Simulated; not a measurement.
Crystal: Al2O3.

```
CELL_PARAMETERS angstrom
2.39880 1.38495 4.46271
-2.39880 1.38495 4.46271
0.00000 -2.76990 4.46271
ATOMIC_POSITIONS crystal
Al 0.69320 0.69320 0.69320
Al 0.30680 0.30680 0.30680
Al 0.50000 0.50000 0.50000
Al 0.00000 0.00000 0.00000
O 0.10797 0.39604 0.72036
O 0.27964 0.89203 0.60396
O 0.60396 0.27964 0.89203
O 0.39604 0.72036 0.10797
O 0.72036 0.10797 0.39604
O 0.89203 0.60396 0.27964
```

Measurements of this composition are mostly on another form, of space group No. 167.

```yaml
Program: an electronic-structure code
Task: relaxation of cell and atoms
Functional: RPBE
Dispersion: D4
Potentials_or_basis: built-in PAW
Cutoff: "420 eV (not typed: the program's choice for these potentials)"
k_mesh: 7 × 7 × 7
Occupations: fermi-dirac, width 0.05 eV
Spin: no spin polarisation
```

At the start: volume 8.90 Å³/atom.

Problem. How do energy, volume and symmetry change on relaxing?

Solution. It ends after 9 steps and the volume is 8.95 Å³/atom (+0.6 %); space group R-3 (No. 148, to 0.05 Å).

Step by step:
```tsv
step	energy change (eV)	largest force (eV/Å)	volume (Å³)
1	0.0000	0.3502	88.96
2	-0.0148	0.1884	89.08
3	-0.0189	0.1556	89.46
4	-0.0218	0.0423	89.26
5	-0.0214	0.0055	89.47
6	-0.0216	0.0009	89.44
7	-0.0240	0.0008	89.44
8	-0.0239	0.0003	89.47
9	-0.0240	0.0003	89.47
```

Final structure:
```
CELL_PARAMETERS angstrom
2.40693 1.38964 4.45803
-2.40693 1.38964 4.45803
0.00000 -2.77928 4.45803
ATOMIC_POSITIONS crystal
Al 0.69470 0.69470 0.69470
Al 0.30530 0.30530 0.30530
Al 0.50000 0.50000 0.50000
Al 0.00000 0.00000 0.00000
O 0.10781 0.39627 0.72350
O 0.27650 0.89219 0.60373
O 0.60373 0.27650 0.89219
O 0.39627 0.72350 0.10781
O 0.72350 0.10781 0.39627
O 0.89219 0.60373 0.27650
```

Caveat: the plane-wave basis is chosen anew once the cell has moved, so the energies of steps on either side of that aren't comparable; the pressure holds a Pulay correction of +0.7 GPa for the finite cutoff; the PAW data sets come from PBE, with cores solved anew for the run's functional, which leaves a small shift of forces and pressure.

A run of the RPBE+D4 cell relaxation behind this (10 atoms in its input) took 25 s (wall time) on 4 threads of Arm Neoverse V2, with a peak memory of 0.49 GiB. The command was `dft run input.yaml --threads 4 --pin off --max-ram 11264MiB --backend cpu --events-out ev --progress --plain --runs-dir out`. The host was shared, and the program was a development build.
